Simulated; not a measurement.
**ScF₃: a ladder of calculations**

Cell of run 1: a measured structure from the Crystallography Open Database (COD).

```cif
data_ScF3
_symmetry_space_group_name_H-M 'P6_3/mmc'
_symmetry_Int_Tables_number 194
_cell_length_a 7.8163
_cell_length_b 7.8163
_cell_length_c 8.0229
_cell_angle_alpha 90.000
_cell_angle_beta 90.000
_cell_angle_gamma 120.000
loop_
_atom_site_label
_atom_site_type_symbol
_atom_site_symmetry_multiplicity
_atom_site_Wyckoff_symbol
_atom_site_fract_x
_atom_site_fract_y
_atom_site_fract_z
Sc Sc 6 g 0.5000 0.0000 0.0000
F7 F 6 h 0.5012 0.4988 0.2500
F13 F 12 k 0.4259 0.2130 0.9988
```

One atom of each set is listed.

Relaxed positions (PBE, cell held):

Sc (0.5000, 0.0000, 0.0000)
F7 (0.5075, 0.4925, 0.2500)
F13 (0.4245, 0.2123, 0.9915)

All runs are DFT with the program (plane waves and PAW, scalar-relativistic unless spin–orbit coupling is named, Γ-centred meshes, Fermi–Dirac smearing where given) in this cell.

Run 1: PBE, atoms as given; 420 eV, 3×3×3 k-points, smearing 0.02 eV.
Run 2: PBE, atoms relaxed; 420 eV, 3×3×3 k-points, smearing 0.02 eV.
Run 3: r2SCAN, at the relaxed atoms; 500 eV, 3×3×3 k-points, smearing 0.02 eV.
Run 4: PBE, gradients read without the response of the cores, at the relaxed atoms; 420 eV, 3×3×3 k-points, smearing 0.02 eV.

(1) What does each run give, and what moves the gradients most?

Answers

(1) 

| run | Sc V_zz (η) | F7 V_zz (η) | F13 V_zz (η) |
| --- | --- | --- | --- |
| 1 | 0.62 (0.13) | 5.90 (0.04) | 5.51 (0.13) |
| 2 | 0.51 (0.23) | 5.93 (0.06) | 5.52 (0.15) |
| 3 | 0.49 (0.32) | 5.68 (0.08) | 5.32 (0.14) |
| 4 | 0.52 (0.23) | 6.08 (0.06) | 5.66 (0.15) |

V_zz in 10²¹ V/m². Against run 1, the gradient tensors on these sites move by at most 0.14 in run 2 (Sc), 0.22 in run 3 (F7), 0.19 in run 4 (F7). Taken one at a time, the functional (r2SCAN with its higher cutoff) moves the tensors on these sites by up to 0.25 (largest principal value of the change, on F7), the response of the cores by 0.15 (F7), the positions of the atoms (as given or relaxed) by 0.14 (Sc). On Sc V_xx and V_yy change places between runs (or their axes turn by over 50°), so η hides a larger change.

Cost: 4 timed runs behind this (inputs of 24 atoms) took 27 s to 1.8 min of wall time each, on one thread of Arm Neoverse V2. Launch command: `dft run input.yaml --threads 1 --pin off --max-ram 3072MiB --backend cpu --events-out ev --progress --plain --runs-dir out`. The hosts were shared, so the times are rough. The program was a development build.
